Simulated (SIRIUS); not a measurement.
Zn: equation of state with PBEsol

Crystal: Zn.

```
Zn
1.0
     2.67000    0.00000    0.00000
    -1.33500    2.31229    0.00000
     0.00000    0.00000    4.96600
Zn
2
Direct
  0.66667 0.33333 0.75000
  0.33333 0.66667 0.25000
```

```json
{
 "Program": "SIRIUS 7.12.0",
 "Task": "equation of state",
 "Functional": "PBEsol",
 "Potentials or basis": "all-electron FP-LAPW",
 "Cutoff": "167 eV",
 "Basis": "apw+lo standard",
 "k mesh": "11 × 11 × 6",
 "Occupations": "fermi-dirac, width 0.05 eV",
 "Spin": "no spin polarisation"
}
```

The equilibrium volume is 14.19 Å³/atom (rough: see the caveat). The bulk modulus at fixed shape and positions is 91 GPa (rough).

Energy against volume, from the lowest point:
| volume (Å³/atom) | energy (meV/atom) |
| --- | --- |
| 14.410 | 0.00 |
| 14.716 | 4.06 |
| 15.023 | 11.36 |
| 15.330 | 21.41 |
| 15.636 | 33.45 |
| 15.943 | 47.59 |
| 16.249 | 63.81 |

All runs of the series together: 3.8 min on 1 thread of Arm Neoverse V2, with other jobs on the host.

Caveat: the minimum lies near or beyond the end of the volumes run; the cell was scaled at fixed shape and fractional positions, which overstates the stiffness of a crystal with free parameters, most of all of layers and chains.
